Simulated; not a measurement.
This is a relaxation of cell and atoms with the program on In2S3 (R-3c) from a database of computed structures; the level of theory is LDA. The starting cell comes from a relaxation with PBE.

```yaml
crystal:
  lattice:
    - [3.3320273661, 1.9237468968, 5.9598064679]
    - [-3.3320273661, 1.9237468968, 5.9598064679]
    - [0.0, -3.8474937935, 5.9598064679]
  atoms:
    - { symbol: In, position: [0.8551645581, 0.8551645581, 0.8551645581] }
    - { symbol: In, position: [0.6448354419, 0.6448354419, 0.6448354419] }
    - { symbol: In, position: [0.1448354419, 0.1448354419, 0.1448354419] }
    - { symbol: In, position: [0.3551645581, 0.3551645581, 0.3551645581] }
    - { symbol: S, position: [0.0479117112, 0.75, 0.4520882888] }
    - { symbol: S, position: [0.75, 0.4520882888, 0.0479117112] }
    - { symbol: S, position: [0.4520882888, 0.0479117112, 0.75] }
    - { symbol: S, position: [0.9520882888, 0.25, 0.5479117112] }
    - { symbol: S, position: [0.5479117112, 0.9520882888, 0.25] }
    - { symbol: S, position: [0.25, 0.5479117112, 0.9520882888] }
kpoints:
  mp_grid: { grid: [4, 4, 4] }
hamiltonian:
  xc: lda
scf:
  occupations: { method: fermi_dirac, width: 0.02 }
relax:
  f_tol: 0.005
  cell: {}
```

The trajectory has 8 recorded frames, each with positions in Å and forces in eV/Å. The last, and any step after a large change of cell, is solved on a basis re-selected at its cell; pressure is positive in compression.

Step 1: energy 0.0 meV/atom from step 1, largest force component 0.075 eV/Å, pressure -5.00 GPa
```xyz
10
Lattice="3.3320 1.9237 5.9598 -3.3320 1.9237 5.9598 0.0000 -3.8475 5.9598" Properties=species:S:1:pos:R:3:forces:R:3 pbc="T T T"
In    0.0000    0.0000   15.2898    0.0000    0.0000   -0.0643
In    0.0000    0.0000   11.5293    0.0000    0.0000    0.0643
In    0.0000    0.0000    2.5896    0.0000    0.0000    0.0643
In    0.0000    0.0000    6.3501    0.0000    0.0000   -0.0643
S    -2.3394   -0.2044    7.4498   -0.0374   -0.0648    0.0000
S     0.9926    2.1282    7.4498   -0.0374    0.0648    0.0000
S     1.3467   -1.9237    7.4498    0.0749    0.0000    0.0000
S     2.3394    0.2044   10.4297    0.0374    0.0648    0.0000
S    -1.3467    1.9237   10.4297   -0.0749    0.0000    0.0000
S    -0.9927   -2.1282   10.4297    0.0374   -0.0648    0.0000
```

Step 2: energy -6.0 meV/atom from step 1, largest force component 0.467 eV/Å, pressure +4.98 GPa
```xyz
10
Lattice="3.2061 1.8510 5.7269 -3.2061 1.8510 5.7269 0.0000 -3.7021 5.7269" Properties=species:S:1:pos:R:3:forces:R:3 pbc="T T T"
In    0.0000    0.0000   14.7052    0.0000    0.0000    0.3232
In    0.0000    0.0000   11.0657    0.0000    0.0000   -0.3232
In    0.0000    0.0000    2.4754    0.0000    0.0000   -0.3232
In    0.0000    0.0000    6.1149    0.0000    0.0000    0.3232
S    -2.2739   -0.2365    7.1586    0.2335    0.4044    0.0000
S     0.9322    2.0875    7.1586    0.2335   -0.4044    0.0000
S     1.3418   -1.8510    7.1586   -0.4669    0.0000    0.0000
S     2.2739    0.2365   10.0220   -0.2335   -0.4044    0.0000
S    -1.3418    1.8510   10.0220    0.4669    0.0000    0.0000
S    -0.9322   -2.0875   10.0220   -0.2335    0.4044    0.0000
```

Step 3: energy -25.4 meV/atom from step 1, largest force component 0.029 eV/Å, pressure -0.59 GPa
```xyz
10
Lattice="3.2711 1.8886 5.8135 -3.2711 1.8886 5.8135 0.0000 -3.7772 5.8135" Properties=species:S:1:pos:R:3:forces:R:3 pbc="T T T"
In    0.0000    0.0000   14.9155    0.0000    0.0000    0.0072
In    0.0000    0.0000   11.2451    0.0000    0.0000   -0.0072
In    0.0000    0.0000    2.5249    0.0000    0.0000   -0.0072
In    0.0000    0.0000    6.1953    0.0000    0.0000    0.0072
S    -2.2969   -0.2011    7.2668   -0.0145   -0.0251    0.0000
S     0.9742    2.0897    7.2668   -0.0145    0.0251    0.0000
S     1.3226   -1.8886    7.2668    0.0290    0.0000    0.0000
S     2.2969    0.2011   10.1736    0.0145    0.0251    0.0000
S    -1.3226    1.8886   10.1736   -0.0290    0.0000    0.0000
S    -0.9742   -2.0897   10.1736    0.0145   -0.0251    0.0000
```

Step 4: energy -25.8 meV/atom from step 1, largest force component 0.016 eV/Å, pressure -0.09 GPa
```xyz
10
Lattice="3.2603 1.8824 5.8205 -3.2603 1.8824 5.8205 0.0000 -3.7647 5.8205" Properties=species:S:1:pos:R:3:forces:R:3 pbc="T T T"
In    0.0000    0.0000   14.9362    0.0000    0.0000    0.0159
In    0.0000    0.0000   11.2561    0.0000    0.0000   -0.0159
In    0.0000    0.0000    2.5253    0.0000    0.0000   -0.0159
In    0.0000    0.0000    6.2055    0.0000    0.0000    0.0159
S    -2.2921   -0.2054    7.2756    0.0054    0.0094    0.0000
S     0.9682    2.0877    7.2756    0.0054   -0.0094    0.0000
S     1.3239   -1.8824    7.2756   -0.0108    0.0000    0.0000
S     2.2921    0.2054   10.1859   -0.0054   -0.0094    0.0000
S    -1.3239    1.8824   10.1859    0.0108    0.0000    0.0000
S    -0.9682   -2.0877   10.1859   -0.0054    0.0094    0.0000
```

Step 5: energy -25.8 meV/atom from step 1, largest force component 0.012 eV/Å, pressure +0.01 GPa
```xyz
10
Lattice="3.2594 1.8818 5.8165 -3.2594 1.8818 5.8165 0.0000 -3.7637 5.8165" Properties=species:S:1:pos:R:3:forces:R:3 pbc="T T T"
In    0.0000    0.0000   14.9268    0.0000    0.0000    0.0118
In    0.0000    0.0000   11.2474    0.0000    0.0000   -0.0118
In    0.0000    0.0000    2.5226    0.0000    0.0000   -0.0118
In    0.0000    0.0000    6.2021    0.0000    0.0000    0.0118
S    -2.2913   -0.2049    7.2706    0.0024    0.0042    0.0000
S     0.9682    2.0868    7.2706    0.0024   -0.0042    0.0000
S     1.3231   -1.8818    7.2706   -0.0049    0.0000    0.0000
S     2.2913    0.2049   10.1789   -0.0024   -0.0042    0.0000
S    -1.3231    1.8818   10.1789    0.0049    0.0000    0.0000
S    -0.9682   -2.0868   10.1789   -0.0024    0.0042    0.0000
```

Step 6: energy -25.8 meV/atom from step 1, largest force component 0.005 eV/Å, pressure 0.00 GPa
```xyz
10
Lattice="3.2600 1.8822 5.8143 -3.2600 1.8822 5.8143 0.0000 -3.7643 5.8143" Properties=species:S:1:pos:R:3:forces:R:3 pbc="T T T"
In    0.0000    0.0000   14.9241    0.0000    0.0000    0.0051
In    0.0000    0.0000   11.2404    0.0000    0.0000   -0.0051
In    0.0000    0.0000    2.5189    0.0000    0.0000   -0.0051
In    0.0000    0.0000    6.2026    0.0000    0.0000    0.0051
S    -2.2921   -0.2058    7.2679    0.0026    0.0046    0.0000
S     0.9678    2.0880    7.2679    0.0026   -0.0046    0.0000
S     1.3243   -1.8822    7.2679   -0.0053    0.0000    0.0000
S     2.2921    0.2058   10.1751   -0.0026   -0.0046    0.0000
S    -1.3243    1.8822   10.1751    0.0053    0.0000    0.0000
S    -0.9678   -2.0880   10.1751   -0.0026    0.0046    0.0000
```

Step 7: energy -25.8 meV/atom from step 1, largest force component 0.000 eV/Å, pressure 0.00 GPa
```xyz
10
Lattice="3.2596 1.8820 5.8155 -3.2596 1.8820 5.8155 0.0000 -3.7639 5.8155" Properties=species:S:1:pos:R:3:forces:R:3 pbc="T T T"
In    0.0000    0.0000   14.9277    0.0000    0.0000   -0.0002
In    0.0000    0.0000   11.2422    0.0000    0.0000    0.0002
In    0.0000    0.0000    2.5189    0.0000    0.0000    0.0002
In    0.0000    0.0000    6.2044    0.0000    0.0000   -0.0002
S    -2.2917   -0.2055    7.2694   -0.0002   -0.0003    0.0000
S     0.9679    2.0874    7.2694   -0.0002    0.0003    0.0000
S     1.3238   -1.8820    7.2694    0.0004    0.0000    0.0000
S     2.2917    0.2055   10.1772    0.0002    0.0003    0.0000
S    -1.3238    1.8820   10.1772   -0.0004    0.0000    0.0000
S    -0.9679   -2.0874   10.1772    0.0002   -0.0003    0.0000
```

Step 8: energy -25.6 meV/atom from step 1, largest force component 0.000 eV/Å, pressure 0.00 GPa
```xyz
10
Lattice="3.2596 1.8820 5.8155 -3.2596 1.8820 5.8155 0.0000 -3.7639 5.8155" Properties=species:S:1:pos:R:3:forces:R:3 pbc="T T T"
In    0.0000    0.0000   14.9277    0.0000    0.0000   -0.0001
In    0.0000    0.0000   11.2422    0.0000    0.0000    0.0001
In    0.0000    0.0000    2.5189    0.0000    0.0000    0.0001
In    0.0000    0.0000    6.2044    0.0000    0.0000   -0.0001
S    -2.2917   -0.2055    7.2694   -0.0002   -0.0003    0.0000
S     0.9679    2.0874    7.2694   -0.0002    0.0003    0.0000
S     1.3238   -1.8820    7.2694    0.0004    0.0000    0.0000
S     2.2917    0.2055   10.1772    0.0002    0.0003    0.0000
S    -1.3238    1.8820   10.1772   -0.0004    0.0000    0.0000
S    -0.9679   -2.0874   10.1772    0.0002   -0.0003    0.0000
```

The walk took 7 steps and changed the volume by -6.6 %. The last SCF, on a fresh basis, lies 25.6 meV an atom below the first. Final cell: the symmetry is R-3c (No. 167, trigonal); a = 6.519 Å, c = 17.447 Å in the conventional setting, 21.41 Å³ an atom. In has 6 S at 2.54–2.67 Å; S has 4 In at 2.54–2.67 Å.

Run as `dft run input.yaml --threads 2 --pin off --max-ram 20275MiB --backend cpu --events-out ev --progress --plain --runs-dir out`. Wall time 20 s on 2 threads of AMD EPYC 7R13 Processor (Zen 3) (shared host), load about 4.0 per core; peak host memory 0.58 GiB.

(Simulation; spin polarisation is off.)
